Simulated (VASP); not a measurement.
# GaP (P6_3mc) in VASP: a series of runs, part 2 of 2

VASP 6.6.1. The steps go on from the part before.

## (3) Band structure, MS2

File INCAR:

```
PREC = Accurate
ENCUT = 520
EDIFF = 1E-6
ISMEAR = -1
SIGMA = 0.05
LREAL = False
LASPH = True
NELM = 60
ALGO = Normal
ISIF = 2
LWAVE = False
LCHARG = False
METAGGA = MS2
LMIXTAU = True
NBANDS = 26
```

File KPOINTS:

```
regular mesh
0
Gamma
  8 8 4
```

File POSCAR:

```
GaP
1.0
    3.8417188846      0.0000000000      0.0000000000
   -1.9208594423      3.3270261483      0.0000000000
    0.0000000000      0.0000000000      6.3329327300
Ga P
2 2
Direct
    0.3333333333      0.6666666667      0.0000544900
    0.6666666667      0.3333333333      0.5000544900
    0.3333333333      0.6666666667      0.3739455100
    0.6666666667      0.3333333333      0.8739455100
```

File KPOINTS_OPT:

```
path GMKGALHA,LM,KH
15
line-mode
reciprocal
 0.0000000000  0.0000000000  0.0000000000  G
 0.5000000000  0.0000000000  0.0000000000  M

 0.5000000000  0.0000000000  0.0000000000  M
 0.3333333333  0.3333333333  0.0000000000  K

 0.3333333333  0.3333333333  0.0000000000  K
 0.0000000000  0.0000000000  0.0000000000  G

 0.0000000000  0.0000000000  0.0000000000  G
 0.0000000000  0.0000000000  0.5000000000  A

 0.0000000000  0.0000000000  0.5000000000  A
 0.5000000000  0.0000000000  0.5000000000  L

 0.5000000000  0.0000000000  0.5000000000  L
 0.3333333333  0.3333333333  0.5000000000  H

 0.3333333333  0.3333333333  0.5000000000  H
 0.0000000000  0.0000000000  0.5000000000  A

 0.5000000000  0.0000000000  0.5000000000  L
 0.5000000000  0.0000000000  0.0000000000  M

 0.3333333333  0.3333333333  0.0000000000  K
 0.3333333333  0.3333333333  0.5000000000  H
```

Potentials or basis: VASP PAW PBE potentials, release 64 (Ga_d, P).

Started as:

```bash
$ cat potpaw_PBE.64/Ga_d/POTCAR potpaw_PBE.64/P/POTCAR > POTCAR
$ mpirun -np 1 vasp_std > vasp.out
```

OUTCAR:

```text
PREC = Accurate
   ENCUT = 520
   EDIFF = 1E-6
   ISMEAR = -1
   LREAL = False
   LASPH = True
   NELM = 60
   ISIF = 2
   METAGGA = MS2

 ion  position               nearest neighbor table
   1  0.333  0.667  0.000-   4 2.36   4 2.36   4 2.36   3 2.37
   2  0.667  0.333  0.500-   3 2.36   3 2.36   3 2.36   4 2.37
   3  0.333  0.667  0.374-   2 2.36   2 2.36   2 2.36   1 2.37
   4  0.667  0.333  0.874-   1 2.36   1 2.36   1 2.36   2 2.37

  LATTYP: Found a hexagonal cell.
 ALAT       =     3.8417188846
 C/A-ratio  =     1.6484633364

  Lattice vectors:

 A1 = (   3.8417188846,   0.0000000000,   0.0000000000)
 A2 = (  -1.9208594423,   3.3270261483,   0.0000000000)
 A3 = (   0.0000000000,   0.0000000000,   6.3329327300)

Analysis of symmetry for initial positions (statically):
=====================================================================
 Subroutine PRICEL returns:
 Original cell was already a primitive cell.

 Routine SETGRP: Setting up the symmetry group for a
 hexagonal supercell.

 Subroutine GETGRP returns: Found 12 space group operations
 (whereof  6 operations were pure point group operations)
 out of a pool of 24 trial point group operations.

The static configuration has the point symmetry C_3v.
 The point group associated with its full space group is C_6v.

Analysis of symmetry for dynamics (positions and initial velocities):
=====================================================================
 Subroutine PRICEL returns:
 Original cell was already a primitive cell.

 Routine SETGRP: Setting up the symmetry group for a
 hexagonal supercell.

 Subroutine GETGRP returns: Found 12 space group operations
 (whereof  6 operations were pure point group operations)
 out of a pool of 24 trial point group operations.

The dynamic configuration has the point symmetry C_3v.
 The point group associated with its full space group is C_6v.

 Subroutine INISYM returns: Found 12 space group operations
 (whereof  6 operations are pure point group operations),
[... 119 lines left out ...]
     AMIX     =   0.40;   BMIX     =  1.00
     AMIX_MAG =   1.60;   BMIX_MAG =  1.00
  volume/ion in A,a.u.               =      20.24       136.56
  Fermi-wavevector in a.u.,A,eV,Ry     =   1.249626  2.361451 21.246389  1.561566
  Thomas-Fermi vector in A             =   2.383658
   LORBIT       =      0    0 simple, 1 ext, 2 COOP (PROOUT), +10 PAW based schemes
   METAGGA = MS2    functional components
   LHFCALC =     F    Hartree Fock is set to
   AEXX    =    0.0000 exact exchange contribution
   IVDW    =     0    specifies the selected vdW correction
   LEPSILON=     F    determine dielectric tensor
   LRPA    =     F    only Hartree local field effects (RPA)
 non-spin polarized calculation
  energy-cutoff  :      520.00
  volume of cell :       80.94
 maximum number of plane-waves:      2200
 NGX is ok and might be reduce to    30
   NGX = 15   NGY = 15   NGZ = 23

 number of electron      35.9999989 magnetization

 Free energy of the ion-electron system (eV)
  ---------------------------------------------------
  ext. energy  EPLUGINS =         0.00000000
  ---------------------------------------------------
  free energy    TOTEN  =       -29.94498674 eV

  energy without entropy =      -29.94498674  energy(sigma->0) =      -29.94498674

 E-fermi :   5.3963     XC(G=0): -10.3955

 val. band max:        4.5083939362   @ k =   0.0000   0.0000   0.0000
 cond. band min:       6.3163560732   @ k =   0.0000   0.0000   0.0000
 fundamental gap:      1.8079621370
 Fermi energy:         5.3963321157

 k-point     1 :       0.0000    0.0000    0.0000
  band No.  band energies     occupation
      1     -10.1140      2.00000
      2      -9.9936      2.00000
      3      -9.9902      2.00000
      4      -9.9902      2.00000
      5      -9.9743      2.00000
      6      -9.9743      2.00000
[... 685 lines left out ...]
     25      13.2233      0.00000
     26      13.2233      0.00000

 [... further k-points ...]

------------------------ aborting loop because EDIFF is reached ----------------------------------------

  FORCE on cell =-STRESS in cart. coord.  units (eV):
  Direction    XX          YY          ZZ          XY          YZ          ZX
  --------------------------------------------------------------------------------------
  -------------------------------------------------------------------------------------
  Total       -0.4483978     -0.4483978     -0.3129905      0.0000000     -0.0000000      0.0000000
  in kB       -8.8753878     -8.8753878     -6.1951971      0.0000000     -0.0000000      0.0000000
  external PRESSURE =      -7.9819909 kB  Pullay stress =       0.0000000 kB

 VOLUME and BASIS-vectors are now :
 -----------------------------------------------------------------------------
  energy-cutoff  :      520.00
  volume of cell :       80.94
      direct lattice vectors                 reciprocal lattice vectors
     3.841718885  0.000000000  0.000000000     0.260300150  0.150284361  0.000000000
    -1.920859442  3.327026148  0.000000000     0.000000000  0.300568723  0.000000000
     0.000000000  0.000000000  6.332932730     0.000000000  0.000000000  0.157904725

 POSITION                                       TOTAL-FORCE (eV/Angst)
 -----------------------------------------------------------------------------------
     -0.00000      2.21802      0.00035         0.000000     -0.000000      0.009802
      1.92086      1.10901      3.16681        -0.000000      0.000000      0.009802
     -0.00000      2.21802      2.36817         0.000000      0.000000     -0.009802
      1.92086      1.10901      5.53464         0.000000      0.000000     -0.009802
 -----------------------------------------------------------------------------------
    total drift:                               -0.000001     -0.000001      0.076565

  FREE ENERGIE OF THE ION-ELECTRON SYSTEM (eV)
  ---------------------------------------------------
  free  energy   TOTEN  =       -29.9449867399 eV

  energy  without entropy=      -29.9449867392  energy(sigma->0) =      -29.94498674
```

OSZICAR:

```text
N       E                     dE             d eps       ncg     rms          rms(c)
DAV:   1     0.193960020520E+03    0.19396E+03   -0.15176E+04  1570   0.183E+03
DAV:   2    -0.253330421060E+02   -0.21929E+03   -0.21075E+03  1720   0.399E+02
DAV:   3    -0.489427050849E+02   -0.23610E+02   -0.23223E+02  1958   0.112E+02
DAV:   4    -0.496538066512E+02   -0.71110E+00   -0.70858E+00  1830   0.197E+01
DAV:   5    -0.496735506217E+02   -0.19744E-01   -0.19726E-01  2074   0.326E+00    0.944E+00
DAV:   6    -0.349324233425E+02    0.14741E+02   -0.10488E+01  1902   0.544E+01    0.401E+00
DAV:   7    -0.296854919207E+02    0.52469E+01   -0.39130E+00  1610   0.163E+01    0.259E+00
DAV:   8    -0.299026159717E+02   -0.21712E+00   -0.48182E-01  1822   0.524E+00    0.103E+00
DAV:   9    -0.298814169916E+02    0.21199E-01   -0.76174E-02  1692   0.232E+00    0.375E-01
DAV:  10    -0.298999801893E+02   -0.18563E-01   -0.26628E-01  1574   0.526E+00    0.325E-01
[... 45 further cycles ...]
DAV:   9    -0.634942975636E+04   -0.50068E-06     1218
       N       E                     dE             ncg
DAV:   1     0.181758212323E+05   -0.18478E+05      796
DAV:   2     0.146899564235E+05   -0.34859E+04      836
DAV:   3     0.142887005275E+05   -0.40126E+03      920
DAV:   4     0.142765346573E+05   -0.12166E+02     1010
DAV:   5     0.142762586520E+05   -0.27601E+00     1008
DAV:   6     0.142762421327E+05   -0.16519E-01     1210
DAV:   7     0.142762419590E+05   -0.17366E-03      976
DAV:   8     0.142762419563E+05   -0.26897E-05      890
DAV:   9     0.142762419560E+05   -0.26580E-06      744
```

Wall time 7.8 min (1 thread of AMD EPYC 9R45 (Zen 5), shared host); peak memory 0.21 GiB.

What came out:

```
Free energy             : -29.9450 eV
Pressure                : -0.8 GPa
Largest force           : 0.010 eV/Å
Band gap on the k mesh  : 1.81 eV, direct
Band gap along the path : 1.81 eV, direct
```

Forces in eV/Å, atoms in the order of the input:
```
Ga   0.000  0.000  0.010
Ga   0.000  0.000  0.010
P    0.000  0.000 -0.010
P    0.000  0.000 -0.010
```

Stress tensor (GPa, compression positive):
```
-0.89  0.00  0.00
 0.00 -0.89  0.00
 0.00  0.00 -0.62
```

Levels at the corners of the path, in eV from the valence-band top:
| point | band 14 | band 15 | band 16 | band 17 | band 18 | band 19 | band 20 | band 21 | band 22 | band 23 |
| --- | --- | --- | --- | --- | --- | --- | --- | --- | --- | --- |
| Γ | -1.26 | -1.26 | -0.20 | 0.00 | 0.00 | 1.81 | 2.41 | 4.04 | 4.04 | 4.48 |
| M | -5.71 | -4.21 | -2.77 | -2.46 | -1.22 | 1.84 | 3.35 | 4.05 | 5.05 | 6.31 |
| M | -5.71 | -4.21 | -2.77 | -2.46 | -1.22 | 1.84 | 3.35 | 4.05 | 5.05 | 6.31 |
| K | -6.16 | -4.70 | -3.12 | -3.12 | -2.87 | 2.46 | 5.58 | 5.58 | 6.95 | 7.25 |
| K | -6.16 | -4.70 | -3.12 | -3.12 | -2.87 | 2.46 | 5.58 | 5.58 | 6.95 | 7.25 |
| Γ | -1.26 | -1.26 | -0.20 | 0.00 | 0.00 | 1.81 | 2.41 | 4.04 | 4.04 | 4.48 |
| Γ | -1.26 | -1.26 | -0.20 | 0.00 | 0.00 | 1.81 | 2.41 | 4.04 | 4.04 | 4.48 |
| A | -4.02 | -0.71 | -0.71 | -0.71 | -0.71 | 2.62 | 2.62 | 4.84 | 4.84 | 4.84 |
| A | -4.02 | -0.71 | -0.71 | -0.71 | -0.71 | 2.62 | 2.62 | 4.84 | 4.84 | 4.84 |
| L | -6.75 | -2.18 | -2.18 | -2.12 | -2.12 | 2.03 | 2.03 | 3.39 | 3.39 | 7.42 |
| L | -6.75 | -2.18 | -2.18 | -2.12 | -2.12 | 2.03 | 2.03 | 3.39 | 3.39 | 7.42 |
| H | -6.73 | -3.96 | -3.96 | -1.76 | -1.76 | 2.90 | 2.90 | 5.07 | 5.07 | 6.89 |
| H | -6.73 | -3.96 | -3.96 | -1.76 | -1.76 | 2.90 | 2.90 | 5.07 | 5.07 | 6.89 |
| A | -4.02 | -0.71 | -0.71 | -0.71 | -0.71 | 2.62 | 2.62 | 4.84 | 4.84 | 4.84 |
| L | -6.75 | -2.18 | -2.18 | -2.12 | -2.12 | 2.03 | 2.03 | 3.39 | 3.39 | 7.42 |
| M | -5.71 | -4.21 | -2.77 | -2.46 | -1.22 | 1.84 | 3.35 | 4.05 | 5.05 | 6.31 |
| K | -6.16 | -4.70 | -3.12 | -3.12 | -2.87 | 2.46 | 5.58 | 5.58 | 6.95 | 7.25 |
| H | -6.73 | -3.96 | -3.96 | -1.76 | -1.76 | 2.90 | 2.90 | 5.07 | 5.07 | 6.89 |

Caveat: the PAW data sets were made with another functional, which shifts forces and pressure a little.

## (4) Band structure, LDA

POSCAR is that of step 3.

File INCAR.step1:

```
SYSTEM = GaP
  PREC = Accurate
  ENCUT = 520
  EDIFF = 1E-7
  ISMEAR = -1
  SIGMA = 0.05
  LREAL = .False.
  LASPH = .True.
  NELM = 60
  ALGO = Normal
  ISIF = 2
  LWAVE = .False.
  LCHARG = .True.
  GGA = CA
```

File KPOINTS.step1:

```
Automatic mesh
0
Gamma
  8 8 4
  0 0 0
```

File INCAR.step2:

```
SYSTEM = GaP
  PREC = Accurate
  ENCUT = 520
  EDIFF = 1E-7
  ISMEAR = 0
  SIGMA = 0.05
  LREAL = .False.
  LASPH = .True.
  NELM = 60
  ALGO = Normal
  ISIF = 2
  LWAVE = .False.
  LCHARG = .False.
  GGA = CA
  ICHARG = 11
```

File KPOINTS.step2:

```
path GMKGALHA,LM,KH
10
line-mode
reciprocal
 0.0000000000  0.0000000000  0.0000000000  G
 0.5000000000  0.0000000000  0.0000000000  M

 0.5000000000  0.0000000000  0.0000000000  M
 0.3333333333  0.3333333333  0.0000000000  K

 0.3333333333  0.3333333333  0.0000000000  K
 0.0000000000  0.0000000000  0.0000000000  G

 0.0000000000  0.0000000000  0.0000000000  G
 0.0000000000  0.0000000000  0.5000000000  A

 0.0000000000  0.0000000000  0.5000000000  A
 0.5000000000  0.0000000000  0.5000000000  L

 0.5000000000  0.0000000000  0.5000000000  L
 0.3333333333  0.3333333333  0.5000000000  H

 0.3333333333  0.3333333333  0.5000000000  H
 0.0000000000  0.0000000000  0.5000000000  A

 0.5000000000  0.0000000000  0.5000000000  L
 0.5000000000  0.0000000000  0.0000000000  M

 0.3333333333  0.3333333333  0.0000000000  K
 0.3333333333  0.3333333333  0.5000000000  H
```

Potentials or basis: VASP PAW LDA potentials, release 64 (Ga_d, P).

Started as:

```bash
$ cat potpaw_LDA.64/Ga_d/POTCAR potpaw_LDA.64/P/POTCAR > POTCAR
$ cp INCAR.step1 INCAR
$ cp KPOINTS.step1 KPOINTS
$ mpirun -np 1 vasp_std > vasp.out
$ cp INCAR.step2 INCAR
$ cp KPOINTS.step2 KPOINTS
$ mpirun -np 1 vasp_std > vasp.out
```

It took 3.2 min on 1 thread of Intel Xeon Platinum 8375C at 2.90GHz (Ice Lake), shared host; peak memory 0.25 GiB.

Results (log left out):

```yaml
Band_gap_on_the_k_mesh: 1.21 eV, direct
Band_gap_along_the_path: 1.21 eV, direct
```

Levels at the corners of the path, in eV from the valence-band top:
```tsv
point	band 15	band 16	band 17	band 18	band 19	band 20	band 21	band 22
Γ	-1.26	-0.19	0.00	0.00	1.21	1.65	3.55	3.55
M	-4.25	-2.78	-2.52	-1.22	1.37	2.74	3.68	4.55
M	-4.25	-2.78	-2.52	-1.22	1.37	2.74	3.68	4.55
K	-4.75	-3.17	-3.17	-2.91	2.06	4.89	4.89	6.70
K	-4.75	-3.17	-3.17	-2.91	2.06	4.89	4.89	6.69
Γ	-1.26	-0.19	0.00	0.00	1.21	1.65	3.55	3.55
Γ	-1.26	-0.19	0.00	0.00	1.21	1.65	3.55	3.55
A	-0.71	-0.71	-0.71	-0.71	1.99	1.99	4.33	4.33
A	-0.71	-0.71	-0.71	-0.71	1.99	1.99	4.33	4.33
L	-2.21	-2.21	-2.13	-2.13	1.53	1.53	2.92	2.92
L	-2.21	-2.21	-2.13	-2.13	1.53	1.53	2.92	2.92
H	-4.02	-4.02	-1.76	-1.76	2.35	2.35	4.67	4.67
H	-4.02	-4.02	-1.76	-1.76	2.35	2.35	4.67	4.67
A	-0.71	-0.71	-0.71	-0.71	1.99	1.99	4.33	4.33
L	-2.21	-2.21	-2.13	-2.13	1.53	1.53	2.92	2.92
M	-4.25	-2.78	-2.52	-1.22	1.37	2.74	3.68	4.55
K	-4.75	-3.17	-3.17	-2.91	2.06	4.89	4.89	6.69
H	-4.02	-4.02	-1.76	-1.76	2.35	2.35	4.67	4.67
```

Caveat: the log is that of the step along the path at fixed density, whose energy, stress, charges and moments have no meaning. Expect the measured gap to be larger: semilocal functionals such as LDA lack the derivative discontinuity.

## (5) The reference run

An earlier run on the cell as given: functional PBEsol; potentials or basis VASP PAW PBE potentials, release 64 (Ga_d, P); cutoff 520 eV; k mesh 8 × 8 × 4; occupations fermi-dirac, width 0.05 eV; no spin polarisation.

* Pressure: -0.7 GPa
* Band gap on the k mesh: 1.28 eV, direct

## (6) Overview

| task | level | potentials or basis | ladder | gap on the mesh (eV) | pressure (GPa) |
| --- | --- | --- | --- | --- | --- |
| band structure | revTPSS | VASP PAW PBE potentials, release 64 (Ga_d, P) | - | 1.44 | 0.2 |
| band structure | MS2 | VASP PAW PBE potentials, release 64 (Ga_d, P) | - | 1.81 | -0.8 |
| band structure | LDA | VASP PAW LDA potentials, release 64 (Ga_d, P) | - | 1.21 | - |
| single point | PBEsol | VASP PAW PBE potentials, release 64 (Ga_d, P) | free | 1.28 | -0.7 |

Alike in all rows: no spin polarisation; cell as given; k mesh 8 × 8 × 4; cutoff (eV) 520; smearing fermi-dirac 0.05 eV.

Caveats: the PAW data sets were made with another functional, which shifts forces and pressure a little (some runs).

Absolute energies hang on the potentials; compare differences alone.
